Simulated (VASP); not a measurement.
Here is a VASP 6.6.1 calculation.

The input INCAR:

```
SYSTEM = HBr
  PREC = Accurate
  ENCUT = 520
  EDIFF = 1E-7
  ISMEAR = 0
  SIGMA = 0.05
  LREAL = .False.
  LASPH = .True.
  NELM = 100
  ALGO = Fast
  ISIF = 2
  LWAVE = .False.
  LCHARG = .False.
  GGA = PS
  NBANDS = 16
```

Contents of KPOINTS:

```
regular mesh
0
Gamma
  6 6 4
  0 0 0
```

File POSCAR:

```
HBr
1.0
    3.0600000000     -2.7200000000      0.0000000000
    3.0600000000      2.7200000000      0.0000000000
    0.0000000000      0.0000000000      5.6140000000
H Br
2 2
Direct
    0.9250000000      0.0750000000      0.8210000000
    0.0750000000      0.9250000000      0.3210000000
    0.6672794118      0.3327205882      0.0801567510
    0.2500000000      0.7500000000      0.5000000000
```

Potentials or basis: VASP PAW PBE potentials, release 64 (H, Br).

Launch:

```sh
$ cat potpaw_PBE.64/H/POTCAR potpaw_PBE.64/Br/POTCAR > POTCAR
$ mpirun -np 1 vasp_std > vasp.out
```

Q: What does it give for the band gap on the k mesh?

A: 1.85 eV, indirect (least direct gap 1.97 eV).

Q: What does it give for the largest force?

A: 3.208 eV/Å.

Q: Predict the pressure.

A: -3.0 GPa.

Forces in eV/Å, atoms in the order of the input:
```
H    0.000  1.707  1.771
H    0.000  1.409 -1.349
Br   0.000 -2.257 -2.279
Br   0.000 -0.859  1.858
```

Caveat: the PAW data sets were made with another functional, which shifts forces and pressure a little. A k mesh can miss the band edges.

Time and hardware: the PBEsol single point behind this (4 atoms in its input) needed 37 s on one MPI rank of Intel Xeon Platinum 8488C (Sapphire Rapids). The host was shared, so the time is rough.
